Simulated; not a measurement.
**RbH: the effect of functional**

Crystal: RbH.

```xyz
2
Lattice="0.0000 3.0185 3.0185 3.0185 0.0000 3.0185 3.0185 3.0185 0.0000" Properties=species:S:1:pos:R:3 pbc="T T T"
Rb    0.0000    0.0000    0.0000
H     3.0185    3.0185    3.0185
```

Alike in all runs:

| Quantity | Value |
| --- | --- |
| Program | unnamed code |
| Task | single point |
| Potentials or basis | all-electron PAW datasets made for the crystal |
| k mesh | 6 × 6 × 6 |
| Occupations | fermi-dirac, width 0.05 eV |
| Spin | no spin polarisation |

```tsv
functional	cutoff	gap on the mesh (eV)	pressure (GPa)
PBEsol	200 eV (chosen from the basis error)	2.73	-0.6
HSE06	220 eV (chosen from the basis error)	3.91	-0.1
PBE0	220 eV (chosen from the basis error)	?	?
```

What does the run with functional PBE0 give?

gap on the mesh 4.63 eV; pressure -0.1 GPa.

A k mesh can miss the band edges.

Wall-clock times with 2 atoms in the input: PBEsol single point, 1 s on 2 threads; HSE06 single point, 37 s on one thread; PBE0 single point, 41 s on one thread. They ran on AMD EPYC 7R43 (Zen 3). This isn't a like-for-like benchmark. The hosts were shared, and the program was a development build.
